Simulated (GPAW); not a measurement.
**TiO: relaxation of cell and atoms with PBEsol**

The system is TiO.

```
CELL_PARAMETERS angstrom
4.08667 0.00000 0.00000
0.00000 4.08667 0.00000
0.00000 0.00000 4.08667
ATOMIC_POSITIONS crystal
Ti 0.50000 0.00000 0.50000
Ti 0.00000 0.50000 0.50000
Ti 0.50000 0.50000 0.00000
O 0.00000 0.00000 0.50000
O 0.50000 0.00000 0.00000
O 0.00000 0.50000 0.00000
```

The cell comes from a database or a generator and needn't be the stable form of this composition.

```json
{"Program": "GPAW 26.7.0", "Task": "relaxation of cell and atoms", "Functional": "PBEsol", "Potentials or basis": "PAW data sets generated in the run's folder for this functional", "Cutoff": "800 eV", "Basis": "pw", "k mesh": "5 × 5 × 5", "Occupations": "fermi-dirac, width 0.05 eV", "Spin": "no spin polarisation", "Target pressure": "10 GPa", "Maxiter": "150", "Optimizer": "BFGS", "Fmax": "0.02 eV/Å", "Max steps": "60", "Convergence": "density=1e-05 forces=0.0001"}
```

- Relaxed volume: 10.56 Å³/atom
- Relaxed cell: a = 3.987 Å, b = 3.987 Å, c = 3.987 Å, α = 90.00°, β = 90.00°, γ = 90.00°
- Space group after relaxing (to 0.05 Å): Pm-3m (No. 221)
- Energy change on relaxing (the enthalpy is what falls): +5.9 meV/atom
- Ionic steps: 4
- Pressure after relaxing: 9.9 GPa
- Band gap on the k mesh: none (metal or under the smearing width)

The path:
| step | energy change (eV) | largest force (eV/Å) | pressure (GPa) | volume (Å³) |
| --- | --- | --- | --- | --- |
| 1 | 0.0000 | 0.0000 | -7.14 | 68.25 |
| 2 | -0.0216 | 0.0000 | -5.42 | 67.66 |
| 3 | 0.0636 | 0.0000 | 11.61 | 62.97 |
| 4 | 0.0357 | 0.0000 | 9.88 | 63.37 |

Final structure:
```
Ti O
1.0
     3.98692    0.00000    0.00000
     0.00000    3.98692    0.00000
     0.00000    0.00000    3.98692
Ti O
3 3
Cartesian
  1.9935 0.0000 1.9935
  0.0000 1.9935 1.9935
  1.9935 1.9935 0.0000
  0.0000 0.0000 1.9935
  1.9935 0.0000 0.0000
  0.0000 1.9935 0.0000
```

Levels at points of the mesh, in eV from the Fermi level:
| k point | band 23 | band 24 | band 25 | band 26 | band 27 | band 28 | band 29 | band 30 | band 31 | band 32 |
| --- | --- | --- | --- | --- | --- | --- | --- | --- | --- | --- |
| (0.00, 0.00, 0.00) | -3.24 | -3.24 | -3.24 | -1.75 | -1.75 | -1.75 | 1.35 | 1.35 | 1.35 | 2.27 |

Run time: 110 s on 1 thread of Arm Neoverse V2, on a shared host, peak memory 0.25 GiB.

Caveat: the real-space grid changes only in steps as the cell moves; semilocal functionals often make such compounds metallic where correlation or magnetic order opens a gap, which also shifts bond lengths.
